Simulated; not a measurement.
**ScTe: core levels**

Where do the core levels of ScTe lie? The cell is a COD entry (perhaps calculated rather than measured). Planned: a relaxation, then core holes.

The COD entry's cell or inner coordinates are ideal or old and differ from later refinements, so a difference from it is no clean test against experiment.

Program: an electronic-structure code. Level of theory: DFT, PBE, plane-wave PAW, default files, scalar-relativistic. These are calculated values, not measurements.

## Step 1: The starting structure

The structure is hexagonal, space group P6_3/mmc (No. 194). The conventional cell has a = 4.122 Å, b = 4.122 Å, c = 6.735 Å, α = 90.00°, β = 90.00°, γ = 120.00°. Sc (site symmetry -3m) is surrounded by 6 Te at 2.92 Å. Te (site symmetry -6m2) is surrounded by 6 Sc at 2.92 Å.

As a file:

```xyz
4
Lattice="4.1220 0.0000 0.0000 -2.0610 3.5698 0.0000 0.0000 0.0000 6.7350" Properties=species:S:1:pos:R:3 pbc="T T T"
Sc    0.0000    0.0000    0.0000
Sc    0.0000    0.0000    3.3675
Te    0.0000    2.3798    1.6838
Te    2.0610    1.1899    5.0513
```

## Step 2: Relaxation of the positions

input.yaml

```yaml
crystal:
  lattice:
    - [4.1220014227, 0.0, 0.0]
    - [-2.0610007114, 3.5697579465, 0.0]
    - [0.0, 0.0, 6.735]
  atoms:
    - { symbol: Sc, position: [0.0, 0.0, 0.0] }
    - { symbol: Sc, position: [0.0, 0.0, 0.5] }
    - { symbol: Te, position: [0.3333333333, 0.6666666667, 0.25] }
    - { symbol: Te, position: [0.6666666667, 0.3333333333, 0.75] }
kpoints:
  mp_grid: { grid: [8, 8, 4] }
scf:
  occupations: { method: fermi_dirac, width: 0.05 }
hamiltonian:
  xc: pbe
  pseudopotentials: { kind: paw }
output:
  forces: true
  stress: true
  populations: true
  efg: { quadrupole_moments_barn: { Sc: -0.22 }, contact_densities: true }
  write_density: true
  write_potential: true
  elf: true
  volumetric_format: npy
relax:
  f_tol: 0.02
  max_steps: 60
```

Launch:

```
dft run input.yaml --threads 1 --pin off --max-ram 2560MiB --backend cpu --events-out ev --progress --plain --runs-dir out
```

The program printed (excerpt; [...] marks lines left out):

```text
Warning: output.stress: scf.convergence.dr2_threshold = 1e-7 eV (the SCF's general default) is looser than the 4e-10 eV advised for a printed stress (1e-10 eV for each atom of the cell: 4). What an SCF threshold leaves in a stress goes as its square root, and in the free energy as the [...]
Warning: RAYON_NUM_THREADS=1 ignored (pool sized by the plan → 1); use --threads N
Te: output.efg is read without spin–orbit coupling, which moves field gradients at and beside such atoms by some per cent and up to a factor of two; PAW files take it under magnetization.noncollinear and magnetization.spin_orbit
[...]
Pseudopotentials: kind: paw
Pseudopotential: Sc, paw, valence charge 11, recommended cutoff 420 eV (normal), Sc.paw
Pseudopotential: Te, paw, valence charge 16, recommended cutoff 420 eV (normal), Te.paw
Functional definition: PBE
[...]
Crystal: 4 atoms, lattice volume = 99.102 Å³
Basis set: ecut = 420 eV, 1943 PW (Γ), exchange–correlation on 60×60×96 points (8 copies of the dense FFT grid, shifted against one another)
Bands: 33, of which v1, the nominal top of the filled ones, is band 27 counted from 1 (26 counted from 0)
Symmetry: 24 space group operations
Space group: P63/mmc (ITA 194), of the structure as read, at distance tolerance 4.6e-5 Å
k-points: 30 of 256
[...]
SCF iter   1: F=—  HF=-18236.212374 eV  |F-HF|=—  |Δ(HF+E_count)|=         —  Δρ=1.93e-3  dr2=3.46e-3  ethr=1.77e-3  ⟨swp⟩=6.1  Hψ=4200  notcnv=0
[...]
  atom   2  Sc    -0.00000000     0.00000000     0.00000000
  atom   3  Te    -0.00000000    -0.00000000     0.00000000
  atom   4  Te     0.00000000     0.00000000     0.00000000
[...]
--- Stress (GPa, compression-positive) ---
        2.351045       0.000000       0.000000
        0.000000       2.351045       0.000000
        0.000000       0.000000       4.032454
  P = ⅓ Tr σ = 2.9115 GPa (29.115 kbar)
--- PAW observables at the nuclei: V_zz in 10²¹ V/m², potentials from the cell's mean, atoms counted from 1 ---
  atom   1  Sc V_zz =    -3.061802   η = 0.0000   by run symmetry: allowed   C_q = +16.2875 MHz
            electrostatic potential = -2371.380387 V   contact ρ = 48553.034113 e/Å³
  atom   2  Sc V_zz =    -3.061802   η = 0.0000   by run symmetry: allowed   C_q = +16.2875 MHz
            electrostatic potential = -2371.380387 V   contact ρ = 48553.034113 e/Å³
  atom   3  Te V_zz =    +1.557873   η = 0.0000   by run symmetry: allowed
            electrostatic potential = -8649.756544 V   contact ρ = 1468696.620027 e/Å³
  atom   4  Te V_zz =    +1.557873   η = 0.0000   by run symmetry: allowed
            electrostatic potential = -8649.756544 V   contact ρ = 1468696.620027 e/Å³
--- Band table (eV; the first three rows and the last of 30) ---
[...]
--- Relaxed structure (1 steps of the walk, 1 accepted, 0 SCFs on fresh bases) ---
  F+E_penalty+E_count = -18236.21082585 eV   max|allowed force component| = 2.718e-17 eV/Å
  atoms:
    - { symbol: Sc, position: [0.0, 0.0, 0.0] }
    - { symbol: Sc, position: [0.0, 0.0, 0.5] }
    - { symbol: Te, position: [0.3333333333333333, 0.6666666666666667, 0.25] }
    - { symbol: Te, position: [0.6666666666666667, 0.3333333333333333, 0.75] }
--- Löwdin populations: 4 sites ---
  site symbol       q [e]
     0     Sc     10.5901
     1     Sc     10.5901
     2     Te     16.2774
     3     Te     16.2774
  spilling = 0.004907 (of n_electrons = 54.000000)
```

It took 9.5 s on 1 thread of Arm Neoverse V1, shared host; peak memory 0.47 GiB.

No atom moved: the forces were under the tolerance from the start.

The run ends with no gap over 0.1 eV on the mesh, largest force 0.000 eV/Å, pressure 2.9 GPa.

The printed gradients, by site:

| site | atoms | first shell | V_zz (10²¹ V/m²) | η | C_Q (MHz) |
| --- | --- | --- | --- | --- | --- |
| Sc | 1, 2 | 6 Te at 2.92 Å, 2 Sc at 3.37 Å | -3.06 | 0.00 | 16.3 (⁴⁵Sc) |
| Te | 3, 4 | 6 Sc at 2.92 Å | 1.56 | 0.00 | – |

Conventions: |V_zz| ≥ |V_yy| ≥ |V_xx|, η = (V_xx − V_yy)/V_zz, C_Q = eQV_zz/h. Q values from Pyykkö, Mol. Phys. 116, 1328 (2018). A dash under C_Q marks elements without a common quadrupolar isotope.

Direction of the V_zz axis (Cartesian unit vector):

```
site  atom     x     y     z
  Sc     1  0.00  0.00  1.00
  Te     3  0.00  0.00  1.00
```

Density in a lattice plane of the grid's cell (edges 4.12 and 6.74 Å, at 0.000 of the third edge), which holds Sc.

Ten even steps from '0' (0.09 e/Å³) to '9' (7.43 e/Å³):
```
86200000000026
32000000000002
00000000000000
00000000000000
00000000000000
00000000000000
00000000000000
32000000000002
86200000000026
98400000000048
86200000000026
32000000000002
00000000000000
00000000000000
00000000000000
00000000000000
00000000000000
32000000000002
86200000000026
98400000000048
```
Columns run along the first of these edges and rows up along the second, over one cell in 14 and 20 even steps from the bottom left corner. Atoms in the plane (fractional): Sc at (0.00, 0.00), Sc at (0.00, 0.50).

ELF in the same plane.

Ten even steps from '0' (0.00) to '9' (0.76):
```
58930234320398
98411466641148
32125788875212
22357888887532
34468877788644
22357887887532
32125788875212
98411466641148
58930234320398
04950122210594
58930234320398
98411466641148
32125788875212
22357888887532
34468877788644
22357887887532
32125788875212
98411466641148
58930234320398
04950122210594
```
Columns run along the first of these edges and rows up along the second, over one cell in 14 and 20 even steps from the bottom left corner. Atoms in the plane (fractional): Sc at (0.00, 0.00), Sc at (0.00, 0.50).

Both are smooth fields of the valence electrons: close to the nuclei they are not physical.

Outside the cores ELF peaks at 0.72 beside Te, off the lines to its neighbours, 1.4 Å from Te; 0.70 on the Te–Sc line, 1.3 Å from Te.

## Step 3: Core levels

input.yaml

```yaml
crystal:
  lattice:
    - [6.183002134, 3.5697579465, 0.0]
    - [-6.1830021341, 3.5697579464, 0.0]
    - [0.0, 0.0, 6.735]
  atoms:
    - { symbol: Sc, position: [0.0, 0.0, 0.0] }
    - { symbol: Sc, position: [0.3333333333, 0.6666666667, 0.0] }
    - { symbol: Sc, position: [0.6666666667, 0.3333333333, 0.0] }
    - { symbol: Sc, position: [0.0, 0.0, 0.5] }
    - { symbol: Sc, position: [0.3333333333, 0.6666666667, 0.5] }
    - { symbol: Sc, position: [0.6666666667, 0.3333333333, 0.5] }
    - { symbol: Te, position: [0.3333333333, 0.3333333333, 0.25] }
    - { symbol: Te, position: [0.6666666667, 0.0, 0.25] }
    - { symbol: Te, position: [0.0, 0.6666666667, 0.25] }
    - { symbol: Te, position: [0.3333333333, 0.0, 0.75] }
    - { symbol: Te, position: [0.6666666667, 0.6666666667, 0.75] }
    - { symbol: Te, position: [0.0, 0.3333333333, 0.75] }
kpoints:
  mp_grid: { grid: [4, 4, 4] }
scf:
  occupations: { method: fermi_dirac, width: 0.05 }
hamiltonian:
  xc: pbe
  pseudopotentials: { kind: paw }
output:
  forces: true
  efg: { quadrupole_moments_barn: { Sc: -0.22 }, contact_densities: true }
  core_levels:
    shells: { Te: "3d", Sc: "2p" }
    counted_from: fermi_level
    add_spin: false
```

Launch:

```
dft run input.yaml --threads 1 --pin off --max-ram 2560MiB --backend cpu --events-out ev --progress --plain --runs-dir out
```

The program printed (excerpt; [...] marks lines left out):

```text
Warning: RAYON_NUM_THREADS=1 ignored (pool sized by the plan → 1); use --threads N
Te: output.efg is read without spin–orbit coupling, which moves field gradients at and beside such atoms by some per cent and up to a factor of two; PAW files take it under magnetization.noncollinear and magnetization.spin_orbit
[...]
Pseudopotentials: kind: paw
Pseudopotential: Sc, paw, valence charge 11, recommended cutoff 420 eV (normal), Sc.paw
Pseudopotential: Te, paw, valence charge 16, recommended cutoff 420 eV (normal), Te.paw
Functional definition: PBE
[...]
Crystal: 12 atoms, lattice volume = 297.307 Å³
Basis set: ecut = 420 eV, 5873 PW (Γ), exchange–correlation on 96×96×96 points (8 copies of the dense FFT grid, shifted against one another)
Bands: 98, of which v1, the nominal top of the filled ones, is band 81 counted from 1 (80 counted from 0)
Symmetry: 72 space group operations
[...]
            electrostatic potential = -8649.759985 V   contact ρ = 1468696.564038 e/Å³
[...]
            electrostatic potential = -8649.759985 V   contact ρ = 1468696.564038 e/Å³
--- Band table (eV; the first three rows and the last of 12) ---
[...]
--- Core levels from the Fermi level (as output.core_levels.counted_from types it; a hole's nearest image at 6.7 Å) ---
  the holes have no spin, as output.core_levels.add_spin types it
  atom         alike  shell      binding/eV   shift/eV difference/eV images/eV   SCF
  Sc 0             6     2p         398.520     +0.000       398.520         –    11
  Te 6             6     3d         573.302     +0.000       573.302         –    10
  the dataset of Sc with a 2p hole: scattering error 0.004 eV; free atom: scalar-relativistic, large and small components
  the two lines of Sc's 2p: 2p1/2 +3.005 eV and 2p3/2 -1.503 eV off its levels, 1 : 2 in strength
  the dataset of Te with a 3d hole: scattering error 0.004 eV; free atom: scalar-relativistic, large and small components
  the two lines of Te's 3d: 3d3/2 +6.212 eV and 3d5/2 -4.142 eV off its levels, 2 : 3 in strength
```

Run time: 1.8 min. Hardware: 1 thread of Arm Neoverse V1, shared host; peak memory 0.74 GiB.

Binding energies from the Fermi level:

| atom | shell | alike | binding, weighted centre (eV) | shift (eV) | image term (eV) | lines (eV) |
| --- | --- | --- | --- | --- | --- | --- |
| Sc 1 | 2p | 6 | 398.52 | +0.00 | 0.00 | 2p1/2 401.52, 2p3/2 397.02 |
| Te 7 | 3d | 6 | 573.30 | +0.00 | 0.00 | 3d3/2 579.51, 3d5/2 569.16 |

Atoms are counted from 1 here and from 0 in the log's table.

Simulated Sc 2p line (Gaussians 0.7 eV wide):

binding energy (eV), intensity and a bar:
```
   394.52          0 
   395.03          0 
   395.50          0 
   396.01          0 
   396.52         25 #######
   397.03        100 ##############################
   397.51         26 ########
   398.02          0 
   398.52          0 
   399.03          0 
   399.51          0 
   400.02          0 
   400.53          0 
   401.04         13 ####
   401.51         50 ###############
   402.02         12 ####
   402.53          0 
   403.04          0 
   403.52          0 
   404.02          0
```

## Step 4: Outcome

```
                                               quantity                                                                       value
Sc 2p binding energy (weighted centre of the two lines)                           398.52 eV; offsets 2p1/2 +3.01 eV, 2p3/2 -1.50 eV
Te 3d binding energy (weighted centre of the two lines)                           573.30 eV; offsets 3d3/2 +6.21 eV, 3d5/2 -4.14 eV
                                         state (step 2)  no gap over 0.1 eV on the mesh, largest force 0.000 eV/Å, pressure 2.9 GPa
                       V_zz by site, step 2 (10²¹ V/m²)                                                           Sc -3.06, Te 1.56
                            largest C_Q in size, step 2                                                        16.3 MHz, ⁴⁵Sc at Sc
```

**Reading.** The levels are counted from the Fermi level. Absolute values at this level can be off by an eV or more, and the 3d and 4f lines of heavy atoms by several eV. Multiplets and satellites aren't calculated. A hole's nearest image is 6.7 Å away in this 12-atom cell. Site Sc (6 Te at 2.92 Å, 2 Sc at 3.37 Å) carries the largest gradient. The run finds no gap above 0.1 eV, so the gradients can move by 10 % or more with the k-mesh. The program warns that gradients near heavy atoms lack spin–orbit coupling.
